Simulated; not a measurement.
SiO2 (Cristobalite):

```xyz
12
Lattice="4.9820 0.0000 0.0000 0.0000 4.9820 0.0000 0.0000 0.0000 6.9630" Properties=species:S:1:pos:R:3 pbc="T T T"
Si    3.9805    1.0015    5.2222
Si    3.4925    3.4925    3.4815
Si    1.0015    3.9805    1.7408
Si    1.4895    1.4895    0.0000
O     0.5155    1.1951    5.7227
O     1.2959    3.0065    0.5004
O     4.4665    3.7869    2.2412
O     3.6861    1.9755    3.9819
O     3.0065    1.2959    6.4626
O     3.7869    4.4665    4.7218
O     1.9755    3.6861    2.9811
O     1.1951    0.5155    1.2403
```

```yaml
Program: an electronic-structure code
Task: relaxation of cell and atoms
Functional: BLYP
Dispersion: D3(BJ)
Potentials_or_basis: built-in PAW
Cutoff: "420 eV (not typed: the program's choice for these potentials)"
k_mesh: 6 × 6 × 4
Occupations: fermi-dirac, width 0.05 eV
Spin: no spin polarisation
```

At the start: volume 14.40 Å³/atom.

Task: Where does the relaxation end?

Result: It ends after 12 steps and the volume is 13.33 Å³/atom (-7.5 %); space group P4_12_12 (No. 92, to 0.05 Å).

Step by step:
| step | energy change (eV) | largest force (eV/Å) | volume (Å³) |
| --- | --- | --- | --- |
| 1 | 0.0000 | 0.4168 | 172.82 |
| 2 | -0.0484 | 0.3061 | 173.95 |
| 3 | -0.0919 | 0.1087 | 174.25 |
| 4 | -0.1241 | 0.0909 | 171.73 |
| 5 | -0.1943 | 0.0051 | 163.92 |
| 6 | -0.1997 | 0.0127 | 162.81 |
| 7 | -0.2004 | 0.0011 | 162.65 |
| 8 | -0.1694 | 0.0013 | 162.65 |
| 9 | -0.1815 | 0.0010 | 160.43 |
| 10 | -0.1731 | 0.0010 | 160.43 |
| 11 | -0.1754 | 0.0004 | 159.93 |
| 12 | -0.1729 | 0.0004 | 159.93 |

Final structure:
```yaml
crystal:
  lattice:
    - [4.88994, 0.00000, 0.00000]
    - [0.00000, 4.88994, 0.00000]
    - [0.00000, 0.00000, 6.68854]
  atoms:
    - { symbol: Si, position: [0.81665, 0.18335, 0.75000] }
    - { symbol: Si, position: [0.68335, 0.68335, 0.50000] }
    - { symbol: Si, position: [0.18335, 0.81665, 0.25000] }
    - { symbol: Si, position: [0.31665, 0.31665, 0.00000] }
    - { symbol: O, position: [0.13665, 0.23216, 0.80476] }
    - { symbol: O, position: [0.26784, 0.63665, 0.05476] }
    - { symbol: O, position: [0.86335, 0.76784, 0.30476] }
    - { symbol: O, position: [0.73216, 0.36335, 0.55476] }
    - { symbol: O, position: [0.63665, 0.26784, 0.94524] }
    - { symbol: O, position: [0.76784, 0.86335, 0.69524] }
    - { symbol: O, position: [0.36335, 0.73216, 0.44524] }
    - { symbol: O, position: [0.23216, 0.13665, 0.19524] }
```

Caveat: the plane-wave basis is chosen anew once the cell has moved, so the energies of steps on either side of that aren't comparable; the pressure holds a Pulay correction of +0.7 GPa for the finite cutoff; the PAW data sets come from PBE, with cores solved anew for the run's functional, which leaves a small shift of forces and pressure.

The BLYP+D3(BJ) cell relaxation behind this (12 atoms in its input) took 75 s of wall time on 4 threads of Arm Neoverse V2, with a peak memory of 0.54 GiB. The command was `dft run input.yaml --threads 4 --pin off --max-ram 11264MiB --backend cpu --events-out ev --progress --plain --runs-dir out`. The host was shared, so the time is rough. The program was a development build.
